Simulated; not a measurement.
**56-atom supercell of spinel ZnGa2O4**

Aim: the perfect cell at several levels of theory (PBEsol, HSE06 and r²SCAN), as the reference that defects and stacks are counted from.

Method: density functional theory, PAW datasets, plane waves.

**What is known from experiment.**

Q: How large is the cubic spinel cell?
A: X-ray diffraction on solid-state-synthesised powder at ambient pressure gives $a = 8.335 \pm 0.008$ Å [1]. The powder was stoichiometric, with traces of $\beta$-$\mathrm{Ga_2O_3}$ and ZnO, and slight cation inversion is possible [1]. A third-order Birch-Murnaghan fit to room-temperature data up to 25.7 GPa gives a zero-pressure volume of $580.1 \pm 0.9$ Å$^3$ for the cubic cell [1]. The two agree within their uncertainties.

Q: What are the bond lengths?
A: At ambient pressure, diffraction on the same powder gives 1.949 Å for tetrahedral Zn-O and 2.004 Å for octahedral Ga-O [1].

Q: What happens under pressure?
A: On room-temperature compression in silicone oil, diffraction shows the cubic spinel turning into a tetragonal spinel of $\mathrm{ZnMn_2O_4}$ type at 31.2 GPa [1]. An orthorhombic $\mathrm{CaMn_2O_4}$-type phase follows at 55.4 GPa [1]. These onsets on compression need not equal the equilibrium transition pressures.

Q: Where does the O 1s core level of lattice oxygen lie?
A: In films grown by MOCVD on c-plane sapphire, XPS places the O 1s component assigned to lattice oxygen at 530.78 eV, both as grown and after annealing [2]. This component comes from a Gaussian fit that separates it from a second one, assigned to oxygen-vacancy regions [2].

Sources

[1] "Post-spinel transformations and equation of state in ZnGa2O4: Determination at high-pressure by in situ x-ray diffraction" (2010, arXiv:1005.0264)
[2] "Deep-Ultraviolet Photodetectors Based on Epitaxial ZnGa2O4 Thin Films" (2018, doi:10.1038/s41598-018-32412-3)

This is context; the session makes no direct comparison.

### Step 1. The starting cell

56 atoms (8 Zn, 16 Ga, 32 O); a = 8.340 Å, b = 8.340 Å, c = 8.340 Å, α = 90.00°, β = 90.00°, γ = 90.00°.

The runs, in order: (2) PBEsol cell relaxation at the single k point (¼, ¼, ¼), on 8 threads of Intel Xeon 6975P-C; (3) HSE06 single point at the Γ point alone, on 8 threads of Intel Xeon 6975P-C; (4) r²SCAN single point at the Γ point alone, on 8 threads of Intel Xeon 6975P-C.

### Step 2. Relaxing cell and atoms with PBEsol

Contents of in.yaml:

```yaml
crystal:
  lattice:
    - [8.340016, 0.000000, 0.000000]
    - [0.000000, 8.340016, 0.000000]
    - [0.000000, 0.000000, 8.340016]
  atoms:
    - { symbol: Zn, position: [0.875000, 0.375000, 0.375000] }
    - { symbol: Zn, position: [0.375000, 0.875000, 0.375000] }
    - { symbol: Zn, position: [0.375000, 0.375000, 0.875000] }
    - { symbol: Zn, position: [0.125000, 0.125000, 0.125000] }
    - { symbol: Zn, position: [0.875000, 0.875000, 0.875000] }
    - { symbol: Zn, position: [0.625000, 0.625000, 0.125000] }
    - { symbol: Zn, position: [0.625000, 0.125000, 0.625000] }
    - { symbol: Zn, position: [0.125000, 0.625000, 0.625000] }
    - { symbol: Ga, position: [0.500000, 0.000000, 0.000000] }
    - { symbol: Ga, position: [0.750000, 0.250000, 0.000000] }
    - { symbol: Ga, position: [0.750000, 0.000000, 0.250000] }
    - { symbol: Ga, position: [0.000000, 0.500000, 0.000000] }
    - { symbol: Ga, position: [0.250000, 0.750000, 0.000000] }
    - { symbol: Ga, position: [0.000000, 0.000000, 0.500000] }
    - { symbol: Ga, position: [0.500000, 0.500000, 0.500000] }
    - { symbol: Ga, position: [0.250000, 0.250000, 0.500000] }
    - { symbol: Ga, position: [0.250000, 0.500000, 0.250000] }
    - { symbol: Ga, position: [0.500000, 0.250000, 0.250000] }
    - { symbol: Ga, position: [0.750000, 0.750000, 0.500000] }
    - { symbol: Ga, position: [0.250000, 0.000000, 0.750000] }
    - { symbol: Ga, position: [0.750000, 0.500000, 0.750000] }
    - { symbol: Ga, position: [0.000000, 0.750000, 0.250000] }
    - { symbol: Ga, position: [0.000000, 0.250000, 0.750000] }
    - { symbol: Ga, position: [0.500000, 0.750000, 0.750000] }
    - { symbol: O, position: [0.511312, 0.011312, 0.238688] }
    - { symbol: O, position: [0.738688, 0.238688, 0.238688] }
    - { symbol: O, position: [0.511312, 0.238688, 0.011312] }
    - { symbol: O, position: [0.738688, 0.011312, 0.011312] }
    - { symbol: O, position: [0.011312, 0.511312, 0.238688] }
    - { symbol: O, position: [0.238688, 0.738688, 0.238688] }
    - { symbol: O, position: [0.011312, 0.738688, 0.011312] }
    - { symbol: O, position: [0.238688, 0.511312, 0.011312] }
    - { symbol: O, position: [0.011312, 0.011312, 0.738688] }
    - { symbol: O, position: [0.238688, 0.238688, 0.738688] }
    - { symbol: O, position: [0.011312, 0.238688, 0.511312] }
    - { symbol: O, position: [0.238688, 0.011312, 0.511312] }
    - { symbol: O, position: [0.261312, 0.261312, 0.261312] }
    - { symbol: O, position: [0.488688, 0.488688, 0.261312] }
    - { symbol: O, position: [0.488688, 0.261312, 0.488688] }
    - { symbol: O, position: [0.261312, 0.488688, 0.488688] }
    - { symbol: O, position: [0.511312, 0.511312, 0.738688] }
    - { symbol: O, position: [0.738688, 0.738688, 0.738688] }
    - { symbol: O, position: [0.511312, 0.738688, 0.511312] }
    - { symbol: O, position: [0.738688, 0.511312, 0.511312] }
    - { symbol: O, position: [0.761312, 0.761312, 0.261312] }
    - { symbol: O, position: [0.988688, 0.988688, 0.261312] }
    - { symbol: O, position: [0.988688, 0.761312, 0.488688] }
    - { symbol: O, position: [0.761312, 0.988688, 0.488688] }
    - { symbol: O, position: [0.761312, 0.261312, 0.761312] }
    - { symbol: O, position: [0.988688, 0.488688, 0.761312] }
    - { symbol: O, position: [0.988688, 0.261312, 0.988688] }
    - { symbol: O, position: [0.761312, 0.488688, 0.988688] }
    - { symbol: O, position: [0.261312, 0.761312, 0.761312] }
    - { symbol: O, position: [0.488688, 0.988688, 0.761312] }
    - { symbol: O, position: [0.488688, 0.761312, 0.988688] }
    - { symbol: O, position: [0.261312, 0.988688, 0.988688] }
  symmetry: { detect: false }
kpoints:
  mp_grid: { grid: [1, 1, 1], shift: [0.25, 0.25, 0.25] }
hamiltonian:
  xc: pbesol
scf:
  occupations: { method: fermi_dirac, width: 0.01 }
relax:
  f_tol: 0.03
  max_steps: 80
  escape_saddle: false
  adjacent_minimum: "off"
  cell: { fix: [shape] }
output:
  forces: true
  eigenvalues: true
  populations: true
```

Launch:

```
> dft run in.yaml --threads 8 --pin off --max-ram 15200MiB --runs-dir r --events-out ev --progress --plain
```

The log of the run:

```text
Pseudopotentials: kind: paw
Functional definition: PBEsol
  exchange = pbesol_x
  correlation = pbesol_c
Crystal: 56 atoms, lattice volume = 580.097 Å³
Basis set: ecut = 420 eV, 11363 PW (Γ), exchange–correlation on 120×120×120 points (8 copies of the dense FFT grid, shifted against one another)
Bands: 304, of which v1, the nominal top of the filled ones, is band 248 counted from 1 (247 counted from 0)
Symmetry: 1 space group operations
k-points: 1
Non-local potential: Zn, projectors of the file, l = 0: 2, l = 1: 2, l = 2: 3, l = 3: 1
Non-local potential: Ga, projectors of the file, l = 0: 2, l = 1: 2, l = 2: 3, l = 3: 1
Non-local potential: O, projectors of the file, l = 0: 2, l = 1: 2, l = 2: 1
PAW form: soft (Blöchl's): semilocal exchange-correlation on the pseudo side does not see the compensation charge
PAW frozen core: Zn, regenerated for the run's functional, and the local potential with it (the file was generated under x = pbe(κ = 0.804, μ = 0.2195149727645171), c = pbe(β = 0.06672455060314922))
PAW frozen core: Ga, regenerated for the run's functional, and the local potential with it (the file was generated under x = pbe(κ = 0.804, μ = 0.2195149727645171), c = pbe(β = 0.06672455060314922))
PAW frozen core: O, regenerated for the run's functional, and the local potential with it (the file was generated under x = pbe(κ = 0.804, μ = 0.2195149727645171), c = pbe(β = 0.06672455060314922))
PAW one-centre angular grid: Zn, 590 points (default); XC on 64 Gauss nodes
PAW one-centre angular grid: Ga, 590 points (default); XC on 64 Gauss nodes
PAW one-centre angular grid: O, 110 points (default); XC on 64 Gauss nodes
Initial density: superposition of atomic densities (neutral atoms: chi_scale 0, normalization atom), corrected by the library's trained network
Initial wavefunctions: pseudopotential atomic-orbital guess
Functional: x = pbesol(κ = 0.804, μ = 0.12345679012345678), c = pbesol(β = 0.046)
SCF iter   1: F=—  HF=-104108.089700 eV  |F-HF|=—  |Δ(HF+E_count)|=         —  Δρ=1.74e-2  dr2=1.33e0  ethr=1.77e-3  ⟨swp⟩=6.0  Hψ=1184  notcnv=0  defer=3
preconditioner: auto → Resta (q_TF=auto, 2.658 Å⁻¹)  ε∞=5.3  [insulator: Δε(μ)=3.643 eV  Ē_g=16.485 eV  σ=0.010 eV  W_gap=1.00  n_scr=178 (ndim 8)  ℏωp=34.3 eV  f_vac=0.027  D(μ)=0.00/eV (n_scr^D=0)  ε∞_Penn≈5.3]
SCF iter   2: F=—  HF=-104107.705902 eV  |F-HF|=—  |Δ(HF+E_count)|=   3.84e-1  Δρ=2.30e-3  dr2=1.59e-2  ethr=2.68e-4  ⟨swp⟩=2.0  Hψ=486  notcnv=0  defer=52
SCF iter   3: F=—  HF=-104107.705136 eV  |F-HF|=—  |Δ(HF+E_count)|=   7.66e-4  Δρ=1.25e-3  dr2=5.61e-3  ethr=3.21e-6  ⟨swp⟩=2.0  Hψ=472  notcnv=0  defer=52
SCF iter   4: F=—  HF=-104107.705775 eV  |F-HF|=—  |Δ(HF+E_count)|=   6.39e-4  Δρ=5.16e-4  dr2=9.60e-4  ethr=1.13e-6  ⟨swp⟩=2.0  Hψ=463  notcnv=0  defer=52
SCF iter   5: F=—  HF=-104107.705438 eV  |F-HF|=—  |Δ(HF+E_count)|=   3.37e-4  Δρ=1.23e-4  dr2=9.70e-5  ethr=1.93e-7  ⟨swp⟩=2.0  Hψ=468  notcnv=0  defer=52
SCF iter   6: F=—  HF=-104107.705477 eV  |F-HF|=—  |Δ(HF+E_count)|=   3.86e-5  Δρ=1.08e-4  dr2=3.97e-5  ethr=1.96e-8  ⟨swp⟩=2.0  Hψ=468  notcnv=0  defer=52
SCF iter   7: F=—  HF=-104107.705481 eV  |F-HF|=—  |Δ(HF+E_count)|=   4.44e-6  Δρ=1.33e-5  dr2=7.14e-7  ethr=8.01e-9  ⟨swp⟩=2.0  Hψ=468  notcnv=0  defer=52
SCF iter   8: F=—  HF=-104107.705482 eV  |F-HF|=—  |Δ(HF+E_count)|=   9.18e-7  Δρ=4.83e-6  dr2=1.17e-7  ethr=2.02e-11  ⟨swp⟩=11.0  Hψ=1524  notcnv=0
SCF iter   9: F=-104107.705482 eV  HF=-104107.705482 eV  |F-HF|=4.19e-8  |Δ(HF+E_count)|=   8.41e-8  Δρ=3.06e-6  dr2=4.42e-8  ethr=2.02e-11  ⟨swp⟩=4.0  Hψ=974  notcnv=0
SCF 1 converged in 9 iterations: F = -104107.705482 eV  dr2 = 4.42e-8
relax step   1: F+E_penalty+E_count = -104107.70548196 eV  Δ(F+E_penalty+E_count) = +0.000e0 eV  max|allowed force component| = 1.272e-2 eV/Å  Δτ_max = 0.0000 Å  P = -0.025 GPa  Ω = 580.097 Å³  fix = [alpha, beta, gamma, b/a, c/a]  reactions: b/a -0.000, c/a -0.000 GPa; alpha +0.253, beta +0.253, gamma +0.253 GPa/rad  (9 SCF iters, dr2 threshold 1.00e-7 eV, accepted)
Initial density: handed on by an earlier stage of this run
Initial wavefunctions: pseudopotential atomic-orbital guess (no wavefunctions were taken with the density)
iter 1 solved again at ethr=5.82e-8 eV; its pass at ethr=3.10e-3 eV (dr2=2.89e-4 eV) is discarded
SCF iter   1: F=—  HF=-104107.705465 eV  |F-HF|=—  |Δ(HF+E_count)|=         —  Δρ=3.33e-6  dr2=4.81e-8  ethr=5.82e-8  ⟨swp⟩=4.0  Hψ=2048  notcnv=0
eigensolver tolerance schedule: the retry pair's looser diagonalisation over-reported the residual by 5990.83 of it (diagonalisation noise at 0.13 of the residual, at the tolerance the schedule requests for it); recorded, not acted on — ethr = c·dr2/N_el stays at c = 1.0e-1
[... from here the SCF cycle lines were not kept, up to the last twenty ...]
preconditioner: auto → Resta (q_TF=auto, 2.658 Å⁻¹)  ε∞=5.3  [insulator: Δε(μ)=3.742 eV  Ē_g=16.518 eV  σ=0.010 eV  W_gap=1.00  n_scr=178 (ndim 8)  ℏωp=34.3 eV  f_vac=0.021  D(μ)=0.00/eV (n_scr^D=0)  ε∞_Penn≈5.3]
SCF iter   2: F=—  HF=-104107.705482 eV  |F-HF|=—  |Δ(HF+E_count)|=   1.72e-5  Δρ=1.29e-6  dr2=6.65e-9  ethr=9.71e-12  ⟨swp⟩=3.0  Hψ=571  notcnv=0
SCF iter   3: F=—  HF=-104107.705482 eV  |F-HF|=—  |Δ(HF+E_count)|=  1.46e-10  Δρ=6.37e-7  dr2=2.12e-9  ethr=1.34e-12  ⟨swp⟩=2.0  Hψ=520  notcnv=0
SCF iter   4: F=-104107.705482 eV  HF=-104107.705482 eV  |F-HF|=8.73e-11  |Δ(HF+E_count)|=   1.72e-9  Δρ=2.70e-7  dr2=2.91e-10  ethr=1.00e-12  ⟨swp⟩=3.0  Hψ=1126  notcnv=0
SCF 2 converged in 4 iterations: F = -104107.705482 eV  dr2 = 2.91e-10
relax step   2: F+E_penalty+E_count = -104107.70548199 eV  Δ(F+E_penalty+E_count) = -3.420e-8 eV  max|allowed force component| = 1.271e-2 eV/Å  Δτ_max = 0.0000 Å  P = -0.025 GPa  Ω = 580.097 Å³  fix = [alpha, beta, gamma, b/a, c/a]  reactions: b/a +0.000, c/a -0.000 GPa; alpha +0.253, beta +0.253, gamma +0.253 GPa/rad  stress off target by 2.48e-2 GPa on what of the cell is left free  SCF on the b [...]
SCF converged after 4 iterations
Free energy (F): -104107.705482 eV
Harris-Foulkes:  -104107.705482 eV  (|F-HF|=8.73e-11)
Internal energy: -104107.705482 eV  (E = F + TS)
E sigma→0 (E₀):  -104107.705482 eV
Fermi energy:    9.915177 eV
--- Per-component energies (eV) ---
  E_band       = 146.937201
  E_kinetic    = 8521.886551
  E_local      = -51644.817449  (includes V_loc(G=0)·N_el)
  E_nonlocal   = 13469.527555
  E_hartree    = 22668.631386
  E_xc         = -4484.433171
  E_vxc        = -4313.007316  (∫ρ·V_xc dr)
  E_paw        = -50591.738346  (= ΣΔE_a)
  E_vpaw       = -11223.990301  (= ΣTr[D̂ρ^β])
  E_aug_tail   = 0.075689  (compensation charges beyond the density's cutoff)
  E_ewald      = -42068.153394
  E_core_change = 21.315698  (= ΣΔE_core)
  E_smearing   = -0.000000  (= −TS)
  E_closure    = -0.000000  (closes the sum)
  Σ components = -104107.705482   (vs F -104107.705482, Δ=0.00e0)
--- Forces (eV/Å), atoms counted from 1 ---
  atom   1  Zn    -0.01271225    -0.01271226    -0.01271226
  atom   2  Zn    -0.01271228    -0.01271223    -0.01271224
  atom   3  Zn    -0.01271228    -0.01271229    -0.01271220
  atom   4  Zn     0.01271228     0.01271231     0.01271225
  atom   5  Zn    -0.01271226    -0.01271225    -0.01271220
  atom   6  Zn     0.01271221     0.01271229     0.01271225
  atom   7  Zn     0.01271221     0.01271222     0.01271221
  atom   8  Zn     0.01271223     0.01271224     0.01271223
  atom   9  Ga    -0.00000004    -0.00000000    -0.00000000
  atom  10  Ga     0.00000003    -0.00000003    -0.00000001
  atom  11  Ga     0.00000000     0.00000001    -0.00000002
  atom  12  Ga     0.00000003    -0.00000002    -0.00000001
  atom  13  Ga     0.00000001     0.00000009     0.00000001
  atom  14  Ga     0.00000001     0.00000000    -0.00000001
  atom  15  Ga     0.00000003    -0.00000002    -0.00000000
  atom  16  Ga     0.00000002     0.00000000    -0.00000002
  atom  17  Ga     0.00000000    -0.00000006     0.00000002
  atom  18  Ga    -0.00000004    -0.00000002     0.00000000
  atom  19  Ga    -0.00000003    -0.00000001     0.00000006
  atom  20  Ga     0.00000002     0.00000004     0.00000003
  atom  21  Ga    -0.00000005     0.00000002     0.00000000
  atom  22  Ga     0.00000003     0.00000006    -0.00000004
  atom  23  Ga     0.00000001    -0.00000002     0.00000003
  atom  24  Ga     0.00000002     0.00000002     0.00000002
  atom  25  O      0.00153945     0.00153954     0.00150638
  atom  26  O     -0.00063052    -0.00063046    -0.00063047
  atom  27  O      0.00153944     0.00150637     0.00153953
  atom  28  O      0.00150638     0.00153948     0.00153948
  atom  29  O      0.00153949     0.00153942     0.00150649
  atom  30  O     -0.00063042    -0.00063044    -0.00063050
  atom  31  O      0.00153949     0.00150653     0.00153945
  atom  32  O      0.00150650     0.00153946     0.00153949
  atom  33  O      0.00153950     0.00153948     0.00150651
  atom  34  O     -0.00063043    -0.00063049    -0.00063046
  atom  35  O      0.00153950     0.00150650     0.00153942
  atom  36  O      0.00150653     0.00153951     0.00153946
  atom  37  O      0.00063053     0.00063047     0.00063048
  atom  38  O     -0.00153949    -0.00153953    -0.00150647
  atom  39  O     -0.00153951    -0.00150650    -0.00153952
  atom  40  O     -0.00150647    -0.00153951    -0.00153949
  atom  41  O      0.00153944     0.00153947     0.00150647
  atom  42  O     -0.00063049    -0.00063042    -0.00063042
  atom  43  O      0.00153943     0.00150651     0.00153946
  atom  44  O      0.00150647     0.00153942     0.00153942
  atom  45  O      0.00063040     0.00063044     0.00063038
  atom  46  O     -0.00153944    -0.00153944    -0.00150652
  atom  47  O     -0.00153941    -0.00150651    -0.00153941
  atom  48  O     -0.00150653    -0.00153941    -0.00153944
  atom  49  O      0.00063043     0.00063039     0.00063045
  atom  50  O     -0.00153939    -0.00153945    -0.00150651
  atom  51  O     -0.00153945    -0.00150652    -0.00153946
  atom  52  O     -0.00150651    -0.00153945    -0.00153942
  atom  53  O      0.00063049     0.00063049     0.00063049
  atom  54  O     -0.00153948    -0.00153948    -0.00150639
  atom  55  O     -0.00153947    -0.00150638    -0.00153948
  atom  56  O     -0.00150636    -0.00153950    -0.00153950
  max |Σ_I F_I| component: 8.14e-8 eV/Å
--- Stress (GPa, compression-positive) ---
       -0.024792      -0.253261      -0.253261
       -0.253261      -0.024792      -0.253261
       -0.253261      -0.253261      -0.024792
  P = ⅓ Tr σ = -0.0248 GPa (-0.248 kbar)
--- Band table (eV) ---
  k-point 0: bands = ["-10.4179", "-10.0648", "-10.0648", "-10.0648", "-9.5769", "-9.5769", "-9.5769", "-9.2555", "-9.0363", "-9.0363", "-9.0363", "-8.9131", "-8.9061", "-8.9061", "-8.8971", "-8.8971", "-8.8971", "-8.8958", "-8.8958", "-8.8958", "-8.7478", "-8.7466", "-8.7466", "-8.7466", "-8.7219", "-8.7219", "-8.7219", "-8.7080", "-8.7080", "-8.7080", "-8.6799", "-8.6799", "-4.4962", "-4.4566", "-4.4566", "-4.4089", "-4.4089", "-4.4089", "-4.3993", "-4.3993", "-4.3993", "-4.3737", "-4.3737", "-4.3737", "-4.3275", "-4.3275", "-4.3275", "-4.3207", "-4.3108", "-4.3108", "-4.3108", "-4.3050", "-4.2925", "-4.2925", "-4.2638", "-4.2638", "-4.2594", "-4.2594", "-4.2594", "-4.2350", "-4.2350", "-4.2350", "-4.2282", "-4.2282", "-4.2282", "-4.2102", "-4.2102", "-4.2102", "-4.2042", "-4.2042", "-4.2042", "-4.1778", "-4.1778", "-4.1778", "-4.1749", "-4.1749", "-4.1658", "-4.1489", "-4.1489", "-4.1489", "-4.1409", "-4.1409", "-4.1409", "-4.1243", "-4.1243", "-4.1221", "-4.1221", "-4.1221", "-4.1076", "-4.1076", "-4.1076", "-4.0537", "-4.0537", "-4.0195", "-4.0096", "-4.0096", "-4.0096", "-3.9996", "-3.9996", "-3.9996", "-3.8255", "-3.8255", "-3.8255", "-3.6979", "-3.6979", "-3.6979", "-3.5809", "-3.5809", "-3.5531", "-3.5531", "-3.5531", "-3.4494", "2.0470", "2.0470", "2.0590", "2.1756", "2.2517", "2.2517", "2.2517", "2.2679", "2.2679", "2.2679", "2.3055", "2.3055", "2.3055", "2.3349", "2.3349", "2.3349", "2.4178", "2.9216", "2.9216", "2.9547", "2.9547", "2.9547", "3.3750", "3.3750", "3.3750", "3.4767", "3.4767", "3.4767", "3.6634", "3.6634", "3.6634", "3.7234", "3.7234", "3.7500", "3.7500", "3.7500", "3.8459", "3.8479", "3.8479", "3.8479", "3.8719", "3.8719", "3.9360", "3.9360", "3.9360", "4.0743", "4.0787", "4.0787", "4.0787", "4.1446", "4.1446", "4.1641", "4.1641", "4.1641", "4.2176", "4.2176", "4.2176", "4.4429", "4.4429", "4.4429", "4.5324", "4.5324", "4.5324", "4.8329", "4.8329", "4.8465", "4.8465", "4.8465", "5.0963", "5.0963", "5.0963", "5.2748", "5.2748", "5.2748", "5.3445", "5.4445", "5.4445", "5.4445", "5.5971", "5.5971", "5.6156", "5.6156", "5.6156", "5.7289", "5.7289", "5.7289", "6.0522", "6.0522", "6.0809", "6.0809", "6.0809", "6.1749", "6.4679", "6.4679", "6.4679", "6.5684", "6.5684", "6.5684", "6.7768", "6.7959", "6.7959", "6.7959", "6.8197", "6.8197", "6.8197", "7.0531", "7.0531", "7.0531", "7.2270", "7.2389", "7.2389", "7.2389", "7.3096", "7.3096", "7.4452", "7.4452", "7.4452", "7.5282", "7.5282", "7.5282", "7.5406", "7.5406", "7.6525", "7.6635", "7.6635", "7.6635", "7.7858", "7.7858", "7.7858", "7.8329", "7.8329", "8.0089", "8.0089", "8.0385", "8.0385", "8.0385", "11.7805", "13.5567", "13.5567", "13.5567", "14.4614", "14.5812", "14.5812", "14.5812", "14.6847", "14.6847", "14.8141", "14.8968", "14.8968", "14.8968", "15.5118", "15.6776", "15.6776", "15.6776", "15.8096", "15.8096", "15.8096", "15.8931", "15.8931", "15.8931", "16.2153", "16.2153", "16.6257", "16.6257", "16.6257", "17.0059", "17.2072", "17.2072", "17.2072", "17.6043", "17.6043", "17.6043", "18.2498", "18.2498", "18.5271", "18.5271", "18.5271", "18.6222", "18.8003", "18.8003", "18.8003", "18.8043", "18.8043", "18.8043", "19.4192", "19.4192", "19.4192", "19.6529", "19.6529", "19.6529", "19.9559", "19.9559"]
--- Relaxed structure (1 steps of the walk, 1 accepted, 1 SCFs on fresh bases) ---
  F+E_penalty+E_count = -104107.70548199 eV   max|allowed force component| = 1.271e-2 eV/Å   (the final SCF, on the basis selected at the relaxed cell)
  cell:  # Å, volume = 580.0970 Å³
    - [8.340016, 0.0, 0.0]
    - [0.0, 8.340016, 0.0]
    - [0.0, 0.0, 8.340016]
  atoms:
    - { symbol: Zn, position: [0.875, 0.375, 0.375] }
    - { symbol: Zn, position: [0.375, 0.875, 0.375] }
[... 54 atoms left out; the next input holds them all, rounded ...]
--- Löwdin populations: 56 sites ---
  site symbol       q [e]
     0     Zn     10.5036
     1     Zn     10.5036
     2     Zn     10.5036
     3     Zn     10.5036
     4     Zn     10.5036
     5     Zn     10.5036
     6     Zn     10.5036
     7     Zn     10.5036
     8     Ga     12.0768
     9     Ga     12.0752
    10     Ga     12.0752
    11     Ga     12.0768
    12     Ga     12.0752
    13     Ga     12.0768
    14     Ga     12.0768
    15     Ga     12.0752
    16     Ga     12.0752
    17     Ga     12.0752
    18     Ga     12.0752
    19     Ga     12.0752
    20     Ga     12.0752
    21     Ga     12.0752
    22     Ga     12.0752
    23     Ga     12.0752
    24      O      6.7632
    25      O      6.7631
    26      O      6.7632
    27      O      6.7632
    28      O      6.7632
    29      O      6.7631
    30      O      6.7632
    31      O      6.7632
    32      O      6.7632
    33      O      6.7631
    34      O      6.7632
    35      O      6.7632
    36      O      6.7631
    37      O      6.7632
    38      O      6.7632
    39      O      6.7632
    40      O      6.7632
    41      O      6.7631
    42      O      6.7632
    43      O      6.7632
    44      O      6.7631
    45      O      6.7632
    46      O      6.7632
    47      O      6.7632
    48      O      6.7631
    49      O      6.7632
    50      O      6.7632
    51      O      6.7632
    52      O      6.7631
    53      O      6.7632
    54      O      6.7632
    55      O      6.7632
  spilling = 0.004717 (of n_electrons = 496.000000)
```

It took 7.3 s on 8 threads of Intel Xeon 6975P-C, shared host; peak memory 1.4 GiB.

Recorded steps of the relaxation (solves on a freshly chosen basis count as rows, and their energies jump a little):

| accepted step | energy change (eV) | largest force component (eV/Å) | SCF cycles | pressure (GPa) |
| --- | --- | --- | --- | --- |
| 1 | 0.000 | 0.013 | 9 | -0.02 |
| 2 | 0.000 | 0.013 | 4 | -0.02 |

|  | before | after | change |
| --- | --- | --- | --- |
| a (Å) | 8.340 | 8.340 | +0.00 % |
| b (Å) | 8.340 | 8.340 | +0.00 % |
| c (Å) | 8.340 | 8.340 | +0.00 % |
| volume (Å³/atom) | 10.359 | 10.359 | +0.00 % |

Bond lengths by pair after relaxation (within a distance cut, which drops stretched bonds):

| pair | count | mean (Å) | spread (Å) | least | most |
| --- | --- | --- | --- | --- | --- |
| Ga–O | 96 | 1.995 | 0.000 | 1.995 | 1.995 |
| O–Zn | 32 | 1.969 | 0.000 | 1.969 | 1.969 |

Spacing of the frontier levels at the single k point (¼, ¼, ¼): 3.74 eV (8.039 to 11.781 eV).

(Continued in part 2 of 3.)
